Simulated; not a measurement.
**Point defect: Pb on a Si site in SiC**

The calculation used an electronic-structure code, DFT PBE, scalar-relativistic, plane waves, PAW. Settings: 420 eV cutoff, 2×2×2 k-mesh, shifted by half a step, Gaussian smearing of 0.01 eV, collinear spin in charge +1, -1 alone.

Host crystal, relaxed:

```cif
data_structure
_symmetry_space_group_name_H-M 'P 1'
_symmetry_Int_Tables_number 1
_cell_length_a 3.0919
_cell_length_b 3.0919
_cell_length_c 5.0743
_cell_angle_alpha 90.000
_cell_angle_beta 90.000
_cell_angle_gamma 120.000
_cell_volume 42.01
loop_
_atom_site_label
_atom_site_type_symbol
_atom_site_fract_x
_atom_site_fract_y
_atom_site_fract_z
_atom_site_occupancy
Si1 Si 0.33333 0.66667 0.49958 1
Si2 Si 0.66667 0.33333 0.99958 1
C1 C 0.33333 0.66667 0.87542 1
C2 C 0.66667 0.33333 0.37542 1
```

Supercell of 48 atoms, rows in host cell vectors: 2 2 1; -2 0 1; 0 -2 1. Atoms relax at the host's cell, keeping the symmetry that the supercell leaves at the site. The cell is small, so energies carry finite-size errors of tenths of an eV. The host's Kohn–Sham gap is 2.31 eV. Atoms are taken from and returned to the elements' standard states. Charged cells are corrected for image charges with the computed static dielectric tensor (mean 10.6) and aligned with the host's potential at far atoms (alignment terms reach 0.57 eV). No band-filling term is added, and the Fermi level counts from the host's valence band top.

Spin-orbit coupling is left out, which matters for the bands and energies of heavy elements. Starting moments were lost in some runs.

Defect: Pb on a Si site set at (0.333, 0.667, 0.500) of the host cell. Before relaxation its nearest neighbours are 3 C at 1.89 Å, 1 C at 1.91 Å.

```json
{"charge": "+1", "E_f at the valence band top (eV)": "5.33", "over the neutral state (eV)": "0.34", "moment (μB)": "0.00", "largest move (Å)": "0.27", "atoms near the site": "1 C at 2.15 Å, 3 C at 2.16 Å"}
{"charge": "0", "E_f at the valence band top (eV)": "4.99", "over the neutral state (eV)": "0.00", "moment (μB)": "0.00", "largest move (Å)": "0.27", "atoms near the site": "4 C at 2.16 Å"}
{"charge": "-1", "E_f at the valence band top (eV)": "7.69", "over the neutral state (eV)": "2.70", "moment (μB)": "0.00", "largest move (Å)": "0.29", "atoms near the site": "1 C at 2.17 Å, 3 C at 2.19 Å"}
```

Among the charges computed the stable one is 0 at the valence band top and stays so across the gap. In charge +1, -1 the extra carrier would gain by moving to a band edge of the host, so it isn't bound in the gap. In charge +1, -1 the cell has partly filled bands: a level of the defect may be part filled, the carrier may sit in the host's bands, or levels may cross between the k points, so transitions that involve it are doubtful.

Timing: 7 of the runs behind this took 1.4 to 83 s of wall time each (median 3.5 s), on 1 to 4 threads of AMD EPYC 9R14 (Zen 4) or Arm Neoverse V1 (where recorded). Of these: PBE single point, 2.6 s on 4 threads; PBE relaxation (3 runs), 59 to 83 s each on 4 threads. Launch command of the longest: `dft run input.yaml --threads 4 --pin off --max-ram 6144MiB --backend cpu --events-out ev --progress --plain --runs-dir out`. The times give a sense of scale, and aren't a controlled comparison. Some machines were shared, and the program was a development build.
